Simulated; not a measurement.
A 6-atom cell of HfNBr (R-3m) from a materials database was relaxed with 3 functionals, cell and atoms free, the symmetry of the start kept (meshes: PBE-D3(BJ) 8×8×8, r2SCAN+rVV10 8×8×8, PBE-D4 8×8×8). Spin-unpolarised throughout; all numbers are computed.

The PBE-D4 result:
```cif
data_structure
_symmetry_space_group_name_H-M 'R-3m:H'
_symmetry_Int_Tables_number 166
_cell_length_a 3.6096
_cell_length_b 3.6096
_cell_length_c 29.5806
_cell_angle_alpha 90.000
_cell_angle_beta 90.000
_cell_angle_gamma 120.000
_cell_volume 333.79
loop_
_atom_site_label
_atom_site_type_symbol
_atom_site_symmetry_multiplicity
_atom_site_Wyckoff_symbol
_atom_site_fract_x
_atom_site_fract_y
_atom_site_fract_z
_atom_site_occupancy
Hf1 Hf 6 c 0.33333 0.66667 0.87702 1
Br1 Br 6 c 0.66667 0.33333 0.72257 1
N1 N 6 c 0.33333 0.66667 0.80402 1
```

It is trigonal, R-3m (No. 166); conventional cell a = 3.610 Å, c = 29.581 Å, 18.54 Å³ an atom. Around Hf lie 4 N at 2.13–2.16 Å and 3 Br at 2.88 Å; around Br lie 3 Hf at 2.88 Å; around N lie 4 Hf at 2.13–2.16 Å.

**Question.** How does the cell change with PBE-D3(BJ)?

**Answer.** a = 3.607 Å, c = 29.322 Å; the volume differs by -1.0 % from PBE-D4's. Around Hf lie 4 N at 2.13–2.16 Å and 3 Br at 2.87 Å; around Br lie 3 Hf at 2.87 Å; around N lie 4 Hf at 2.13–2.16 Å.

**Question.** How does the cell change with r2SCAN+rVV10?

**Answer.** a = 3.603 Å, c = 29.343 Å; the volume differs by -1.2 % from PBE-D4's. Hf has 4 N at 2.12–2.15 Å and 3 Br at 2.87 Å; Br has 3 Hf at 2.87 Å; N has 4 Hf at 2.12–2.15 Å.

Wall-clock times with 6 atoms in the input: PBE band structure, 7.6 s; PBE-D4 relaxation, 20 s; PBE-D3(BJ) relaxation, 42 s; r2SCAN+rVV10 relaxation, 58 s. They ran on 4 threads of Arm Neoverse V2. Launch command: `dft run input.yaml --threads 4 --pin off --max-ram 5529MiB --backend cpu --events-out ev --progress --plain --runs-dir out`. The times give a sense of scale, and aren't a controlled comparison. The hosts were shared, so the times are rough. The program was a development build.
